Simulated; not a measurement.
## In3Ge under changes of volume

One of the cells (25.513 Å³/atom); the others are scaled copies at fixed shape and fractional positions:

```
In Ge
1.0
     0.00000    3.70907    3.70907
     3.70907    0.00000    3.70907
     3.70907    3.70907    0.00000
In Ge
3 1
Direct
  0.50000 0.50000 0.50000
  0.75000 0.75000 0.75000
  0.25000 0.25000 0.25000
  0.00000 0.00000 0.00000
```

The cell comes from a database or a generator and needn't be the stable form of this composition.

* Program: an electronic-structure code
* Functional: PBE
* Potentials or basis: built-in PAW
* Cutoff: 420 eV (not typed: the program's choice for these potentials)
* k mesh: 6 × 6 × 6
* Occupations: fermi-dirac, width 0.05 eV
* Spin: no spin polarisation

```csv
volume (Å³/atom),energy over the lowest point (meV/atom),pressure (GPa)
23.982,9.54,2.6
24.493,?,?
25.003,0.00,0.5
25.513,0.04,-0.4
26.023,2.80,-1.2
26.534,7.76,-1.8
27.044,14.65,-2.4
```

Problem. What does the run at 24.493 Å³/atom give?

Solution. Energy over the lowest point 3.05 meV/atom; pressure 1.5 GPa.

Worked out: A Birch-Murnaghan fit of order 3 (a polynomial in V^(-2/3)) to the other rows has its minimum at 25.24 Å³/atom with B0 = V·E''(V) = 44 GPa and B' = 6.6. It gives 2.97 meV/atom at 24.493 Å³/atom, against the run's 3.05, and -dE/dV = 1.5 GPa, against 1.5.

Energies are extrapolated to zero smearing.

Time and hardware: 7 timed runs behind this (PBE single point; inputs of 4 atoms) needed 1.7 to 2.3 s of wall time each (median 1.9 s), on 2 threads of Intel Xeon at 2.8 GHz (Skylake/Cascade Lake). Launch command: `dft run input.yaml --threads 2 --pin off --max-ram 5120MiB --backend cpu --events-out ev --progress --plain --runs-dir out`. The hosts were shared, and the program was a development build.
